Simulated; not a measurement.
# TaS2: trial inputs, part 2 of 2

The task: vary one input for TaS2 at random, run each variation, and where one fails, undo its changes one group at a time.

DFT PBE, scalar-relativistic, plane waves, PAW for the reference; the trials change it, as their inputs show. The steps go on from the part before.

These settings were drawn at random to show what each does; none of the numbers is a converged property of the crystal.

The input of step 2, to which the differences refer:

```yaml
crystal:
  lattice:
    - [3.3828573416, 0.0, 0.0]
    - [-1.6914286708, 2.9296403952, 0.0]
    - [0.0, 0.0, 6.16797857]
  atoms:
    - { symbol: Ta, position: [0.0, 0.0, 0.0] }
    - { symbol: S, position: [0.66666667, 0.33333333, 0.75428212] }
    - { symbol: S, position: [0.33333333, 0.66666667, 0.24571788] }
basis:
  ecutwfc: 420
kpoints:
  mp_grid: { grid: [6, 6, 4] }
hamiltonian:
  xc: pbe
scf:
  occupations: { method: gaussian, width: 0.1 }
output:
  forces: true
  stress: true
  eigenvalues: true
```

## (6) Trial 4

The input, input.yaml:

```yaml
crystal:
  lattice:
    - [3.3828573416, 0.0, 0.0]
    - [-1.6914286708, 2.9296403952, 0.0]
    - [0.0, 0.0, 6.16797857]
  atoms:
    - { symbol: Ta, position: [0.0, 0.0, 0.0] }
    - { symbol: S, position: [0.6666666667, 0.3333333333, 0.75428212] }
    - { symbol: S, position: [0.3333333333, 0.6666666667, 0.24571788] }
basis:
  ecutwfc: 420
  xc_grid: 3
kpoints:
  mp_grid: { grid: [3, 3, 1] }
hamiltonian:
  xc: pbe
scf:
  occupations: { method: gaussian, width: 0.1 }
  mixing: { beta: 0.66, ndim: 3 }
  initial_density: { chi_scale: 0, normalization: atom }
  max_iter: 63
output:
  forces: true
  stress: true
  eigenvalues: true
```

On the command line:

```bash
dft run input.yaml --threads 1 --pin off --max-ram 1331MiB --backend cpu --events-out ev --progress --plain --runs-dir out
```

Standard output (excerpt; [...] marks lines left out):

```text
Warning: RAYON_NUM_THREADS=1 ignored (pool sized by the plan → 1); use --threads N
[...]
Pseudopotentials: kind: paw
Pseudopotential: Ta, paw, valence charge 13, recommended cutoff 420 eV (normal), Ta.paw
Pseudopotential: S, paw, valence charge 6, recommended cutoff 420 eV (normal), S.paw
Functional definition: PBE
[...]
Crystal: 3 atoms, lattice volume = 61.128 Å³
Basis set: ecut = 420 eV, 1185 PW (Γ), exchange–correlation on 72×72×135 points (27 copies of the dense FFT grid, shifted against one another)
Bands: 17, of which v1, the nominal top of the filled ones, is band 13 counted from 1 (12 counted from 0)
Symmetry: 12 space group operations
Space group: P-3m1 (ITA 164), of the structure as read, at distance tolerance 3.9e-5 Å
k-points: 3 of 9
[...]
SCF iter   1: F=—  HF=-11740.034339 eV  |F-HF|=—  |Δ(HF+E_count)|=         —  Δρ=5.30e-2  dr2=2.42e0  ethr=3.10e-3  ⟨swp⟩=5.7  Hψ=286  notcnv=0
[...]
SCF iter  10: F=-11739.353969 eV  HF=-11739.353969 eV  |F-HF|=2.38e-9  |Δ(HF+E_count)|=   2.59e-8  Δρ=2.44e-6  dr2=5.57e-9  ethr=4.00e-10  ⟨swp⟩=8.7  Hψ=227  notcnv=0
[...]
SCF converged after 10 iterations
Free energy (F): -11739.353969 eV
[...]
E sigma→0 (E₀):  -11739.337108 eV
Entropy (-TS):   -0.033721 eV (-11.240 meV/atom)
Fermi energy:    8.977007 eV
[...]
--- Forces (eV/Å), atoms counted from 1 ---
  atom   1  Ta     0.00000000     0.00000000     0.00000000
  atom   2  S      0.00000000     0.00000000    -0.15648958
  atom   3  S      0.00000000     0.00000000     0.15648958
[...]
--- Stress (GPa, compression-positive) ---
        3.141469       0.000000       0.000000
       -0.000000       3.141469       0.000000
        0.000000       0.000000       0.958475
  P = ⅓ Tr σ = 2.4138 GPa (24.138 kbar)
--- Band table (eV) ---
  k-point 0: bands = ["-59.3325", "-25.7980", "-25.7546", "-25.7546", "-5.1374", "-3.3781", "3.0134", "5.6864", "5.6864", "8.0883", "8.9036", "8.9036", "9.6756", "9.6756", "9.7714", "13.5201", "13.5201"]
[...]
```

Run time: 1.5 s. Hardware: 1 thread of an x86-64 CPU, shared host; peak memory 0.3 GiB.

The run converges in 10 SCF iterations on 3 irreducible k-points: energy 39.9 meV per atom above the reference, pressure 2.41 GPa, largest force 0.156 eV/Å, no gap on the mesh.

## (7) Trial 5

The input, input.yaml:

```yaml
crystal:
  lattice:
    - [3.3828573416, 0.0, 0.0]
    - [-1.6914286708, 2.9296403952, 0.0]
    - [0.0, 0.0, 6.16797857]
  atoms:
    - { symbol: Ta, position: [0.0, 0.0, 0.0] }
    - { symbol: S, position: [0.6666666667, 0.3333333333, 0.75428212] }
    - { symbol: S, position: [0.3333333333, 0.6666666667, 0.24571788] }
basis:
  ecutwfc: 220
kpoints:
  mp_grid: { grid: [6, 6, 4] }
hamiltonian:
  xc: pbe
  hubbard: { sites: [{ species: Ta, l: d, u: 3.5, j: 0.54 }] }
scf:
  occupations: { method: gaussian, width: 0.1 }
output:
  forces: true
  stress: true
  eigenvalues: true
```

On the command line:

```bash
dft run input.yaml --threads 1 --pin off --max-ram 1331MiB --backend cpu --events-out ev --progress --plain --runs-dir out
```

Standard output (excerpt; [...] marks lines left out):

```text
Warning: basis.ecutwfc = 220 eV is below the records' recommended 420 eV, and the density's cutoff is lower with it unless basis.ecutrho_ratio is high enough to keep the records' density cutoff: compare with a run at a higher cutoff
Warning: RAYON_NUM_THREADS=1 ignored (pool sized by the plan → 1); use --threads N
Ta: projections on atomic orbitals take those of the free atom [Kr 4d10 4f14] 5s2 5p6 5d3 6s2, of charge +0.00 (hamiltonian.pseudopotentials.projection_atoms); the dataset's partial waves leave at most 6.0e-5 of an orbital's norm unspanned inside its sphere
S: projections on atomic orbitals take those of the free atom [Ne] 3s2 3p4, of charge +0.00 (hamiltonian.pseudopotentials.projection_atoms); the dataset's partial waves leave at most 1.6e-7 of an orbital's norm unspanned inside its sphere
[...]
Pseudopotentials: kind: paw
Pseudopotential: Ta, paw, valence charge 13, recommended cutoff 420 eV (normal), Ta.paw
Pseudopotential: S, paw, valence charge 6, recommended cutoff 420 eV (normal), S.paw
[...]
SCF converged after 9 iterations
Free energy (F): -11735.081652 eV
[...]
E sigma→0 (E₀):  -11735.074110 eV
Entropy (-TS):   -0.015083 eV (-5.028 meV/atom)
Fermi energy:    9.904545 eV
[...]
--- DFT+U+J on-site energies (Liechtenstein; fll double counting; per corrected site; eV) ---
  site 0 (l=d): U=3.5000  J=0.5400  Tr N=3.7458  E_int=20.563713  E_dc=17.115953  E_U=3.447760
--- Forces (eV/Å), atoms counted from 1 ---
  atom   1  Ta     0.00000000    -0.00000000     0.00000000
  atom   2  S     -0.00000000     0.00000000    -0.21135875
  atom   3  S      0.00000000     0.00000000     0.21135875
[...]
--- Stress (GPa, compression-positive) ---
        3.165002      -0.000000       0.000000
        0.000000       3.165002       0.000000
        0.000000       0.000000       2.364187
  P = ⅓ Tr σ = 2.8981 GPa (28.981 kbar)
--- Band table (eV; the first three rows and the last of 24) ---
  k-point 0: bands = ["-59.7600", "-26.0320", "-25.9995", "-25.9995", "-5.0974", "-3.3400", "3.1469", "5.8430", "5.8430", "8.0997", "8.9229", "8.9229", "9.9744", "9.9744", "10.0982", "13.6924", "13.6924"]
[...]
Occupation matrices written to <dir>
```

Wall time 3.6 s (1 thread of an x86-64 CPU, shared host); peak memory 0.3 GiB.

The run converges in 9 SCF iterations on 24 irreducible k-points: pressure 2.90 GPa, largest force 0.211 eV/Å, no gap on the mesh. It warns that the cutoff lies under the recommended one; that the count of filled bands differs between k-points. Under a U the state reached may not be the lowest.

## (8) Trial 6

The input, input.yaml:

```yaml
crystal:
  lattice:
    - [3.3828573416, 0.0, 0.0]
    - [-1.6914286708, 2.9296403952, 0.0]
    - [0.0, 0.0, 6.16797857]
  atoms:
    - { symbol: Ta, position: [0.0, 0.0, 0.0] }
    - { symbol: S, position: [0.6666666667, 0.3333333333, 0.75428212] }
    - { symbol: S, position: [0.3333333333, 0.6666666667, 0.24571788] }
basis:
  ecutwfc: 420
kpoints:
  mp_grid: { grid: [6, 6, 4] }
hamiltonian:
  xc: lda
  dispersion: d3bjatm
scf:
  occupations: { method: gaussian, width: 0.17 }
output:
  forces: true
  stress: true
  eigenvalues: true
```

On the command line:

```bash
dft run input.yaml --threads 1 --pin off --max-ram 1331MiB --backend cpu --events-out ev --progress --plain --runs-dir out
```

Standard output (excerpt; [...] marks lines left out):

```text
Warning: the engine holds no damping parameters fitted to this dispersion correction and functional, so the run takes those fitted to pbe (hamiltonian.dispersion, under Limitations)
Warning: RAYON_NUM_THREADS=1 ignored (pool sized by the plan → 1); use --threads N
[...]
Pseudopotentials: kind: paw
Pseudopotential: Ta, paw, valence charge 13, recommended cutoff 420 eV (normal), Ta.paw
Pseudopotential: S, paw, valence charge 6, recommended cutoff 420 eV (normal), S.paw
Functional definition: SPW92
[...]
Crystal: 3 atoms, lattice volume = 61.128 Å³
Basis set: ecut = 420 eV, 1185 PW (Γ)
Bands: 17, of which v1, the nominal top of the filled ones, is band 13 counted from 1 (12 counted from 0)
Symmetry: 12 space group operations
Space group: P-3m1 (ITA 164), of the structure as read, at distance tolerance 3.9e-5 Å
k-points: 24 of 144
[...]
SCF iter   1: F=—  HF=-11425.987368 eV  |F-HF|=—  |Δ(HF+E_count)|=         —  Δρ=8.44e-3  dr2=9.01e-2  ethr=1.77e-3  ⟨swp⟩=5.0  Hψ=2213  notcnv=0
[...]
SCF iter   6: F=-11425.970968 eV  HF=-11425.970968 eV  |F-HF|=1.03e-8  |Δ(HF+E_count)|=   6.32e-7  Δρ=1.22e-5  dr2=5.94e-8  ethr=4.00e-10  ⟨swp⟩=5.5  Hψ=2222  notcnv=0
[...]
SCF converged after 6 iterations
Free energy (F): -11425.970968 eV
[...]
E sigma→0 (E₀):  -11425.953206 eV
Entropy (-TS):   -0.035523 eV (-11.841 meV/atom)
Fermi energy:    9.367146 eV
[...]
--- Forces (eV/Å), atoms counted from 1 ---
  atom   1  Ta    -0.00000000     0.00000000     0.00000000
  atom   2  S      0.00000000     0.00000000     0.29776385
  atom   3  S      0.00000000     0.00000000    -0.29776385
[...]
--- Stress (GPa, compression-positive) ---
       -8.461867       0.000000       0.000000
        0.000000      -8.461867       0.000000
        0.000000       0.000000      -7.574676
  P = ⅓ Tr σ = -8.1661 GPa (-81.661 kbar)
--- Band table (eV; the first three rows and the last of 24) ---
  k-point 0: bands = ["-59.4261", "-25.8750", "-25.8696", "-25.8696", "-5.3761", "-3.6067", "2.7040", "5.4395", "5.4395", "7.8189", "8.6363", "8.6363", "9.4117", "9.4117", "9.4630", "13.2242", "13.2242"]
[...]
```

Wall time 2.9 s (1 thread of an x86-64 CPU, shared host); peak memory 0.33 GiB.

The run converges in 6 SCF iterations on 24 irreducible k-points: pressure -8.17 GPa, largest force 0.298 eV/Å, no gap on the mesh. It warns that the dispersion damping parameters are borrowed.

## (9) Results

What follows sums up all 2 parts.

| trial | keys drawn | first outcome | set back | last run, energy against the reference (per atom) | its CPU time |
| --- | --- | --- | --- | --- | --- |
| 1 | the wavefunction cutoff, the k-points, the mixing, the occupations, the outputs asked | converged | none | 23.9 meV | 14 s |
| 2 | the wavefunction cutoff, the SCF limits, the k-points, the density cutoff | converged | none | 22.4 meV | 3.3 s |
| 3 | the wavefunction cutoff, the occupations | converged | none | 107 meV | 2 s |
| 4 | the k-points, the mixing, the grid and accuracy keys | converged | none | 39.9 meV | 1.5 s |
| 5 | the Hubbard term, the wavefunction cutoff | converged | none | n/a | 3.6 s |
| 6 | the dispersion correction, the occupations, the functional | converged | none | n/a | 2.9 s |

Of the 6 drawn inputs in this table 6 converged at once. Energies (at zero smearing) are compared only where functional, U, dispersion, potentials, charge, fields and number of atoms are the reference's. These settings were drawn at random to show what each does; none of the numbers is a converged property of the crystal.
